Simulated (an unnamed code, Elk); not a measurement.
**Where the states of Mo lie**

```
Mo
1.0
     0.00000    2.01500    2.01500
     2.01500    0.00000    2.01500
     2.01500    2.01500    0.00000
Mo
1
Direct
  0.00000 0.00000 0.00000
```

The geometry is COD entry 1534907, unchecked; take it as a test cell.

Theory: Elk 11.2.3 with local patches, DFT, PBE, all-electron APW+lo, Dirac cores, scalar-relativistic bands.

Numerical set-up: a Γ-centred 14×14×14 k mesh, Fermi–Dirac smearing of 0.0816 eV, R·Kmax = 8 on the mean sphere radius, lmax = 10, no spin polarisation; the unnamed code's LAPW agrees with Elk's plain run of this crystal in finding no gap (where the two part, Elk's levels and gaps are left out).

States per eV and cell, averaged over 0.6 eV, from -5.5 to 3.5 eV, with energies (bin centres) from the Fermi level; empty bins are left out. The partial columns, the largest 4 alone, are parts inside the muffin-tin spheres by angular momentum, or the part between the spheres (interstitial), summed over atoms of an element.

```csv
E (eV),total,Mo d,interstitial,Mo p,Mo s
-5.3,0.11,0.00,0.06,0.01,0.04
-4.8,0.30,0.08,0.13,0.01,0.07
-4.2,1.04,0.46,0.39,0.04,0.15
-3.6,1.55,0.85,0.51,0.06,0.13
-3.0,1.18,0.72,0.35,0.05,0.05
-2.4,1.10,0.70,0.31,0.07,0.01
-1.9,1.01,0.67,0.27,0.05,0.01
-1.3,1.27,0.83,0.32,0.08,0.02
-0.7,1.66,1.13,0.38,0.10,0.03
-0.1,1.38,0.99,0.28,0.07,0.02
0.5,1.08,0.77,0.22,0.07,0.01
1.0,1.10,0.85,0.18,0.04,0.01
1.6,1.06,0.86,0.15,0.03,0.01
2.2,0.87,0.73,0.10,0.02,0.01
2.8,0.91,0.79,0.09,0.02,0.00
3.3,1.22,1.11,0.08,0.02,0.00
```

**Question.** Which of the resolved shells contributes most within 0.3 eV of the Fermi level?

**Answer.** Mo d, with 71 % of all states there; Mo p follows with 6 %.

**Question.** Where is the centre of the filled Mo d states between -15 eV and the top of the filled states?

**Answer.** -2.03 eV from the Fermi level.

Wall times: unnamed code, 31 s, on one thread (processor not recorded). The unnamed code was a development build.
